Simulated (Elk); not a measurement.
# AlN under changes of volume

One of the cells (10.451 Å³/atom); the others are scaled copies at fixed shape and fractional positions:

```
Al N
1.0
     3.11300    0.00000    0.00000
    -1.55650    2.69594    0.00000
     0.00000    0.00000    4.98100
Al N
2 2
Direct
  0.66667 0.33333 0.50000
  0.33333 0.66667 0.00000
  0.66667 0.33333 0.88000
  0.33333 0.66667 0.38000
```

* Program: Elk 11.2.3 (patched build)
* Functional: PBEsol
* Potentials or basis: APW+lo converged
* rgkmax: 10
* k mesh: 10 × 10 × 6
* Occupations: fermi-dirac, width 0.05 eV
* Spin: no spin polarisation

```tsv
volume (Å³/atom)	energy over the lowest point (meV/atom)	gap on the mesh (eV)	largest force (eV/Å)
9.824	27.02	4.69	0.182
10.033	11.80	4.50	0.164
10.242	2.99	4.32	0.147
10.451	0.00	4.14	0.131
10.660	2.27	3.97	0.117
10.869	?	?	?
```

Question: What does the run at 10.869 Å³/atom give?

Answer: Energy over the lowest point 9.33 meV/atom; gap on the mesh 3.81 eV; largest force 0.104 eV/Å.

Worked out: A Birch-Murnaghan fit of order 3 (a polynomial in V^(-2/3)) to the other rows has its minimum at 10.46 Å³/atom with B0 = V·E''(V) = 201 GPa and B' = 3.9 at fixed shape and positions, which overstates the stiffness. It gives 9.32 meV/atom at 10.869 Å³/atom, against the run's 9.33. A straight line through the other rows of the gap, of slope -8.82 eV per unit of ln V (its deformation potential), extrapolates to 3.80 eV, against the run's 3.81.

Energies are extrapolated to zero smearing.

Caveats: forces at this basis size can be off by some per cent; some core charge leaks from the spheres.

A mesh can miss the band edges.

Run times: 6 timed runs behind this (PBEsol equation of state; inputs of 4 atoms) took 7.3 to 10 min of wall time each (median 8.9 min), on 8 threads of Intel Xeon Platinum 8488C (Sapphire Rapids). Launch command: `OMP_NUM_THREADS=8 elk`. The hosts were shared with other jobs, which can slow a run.
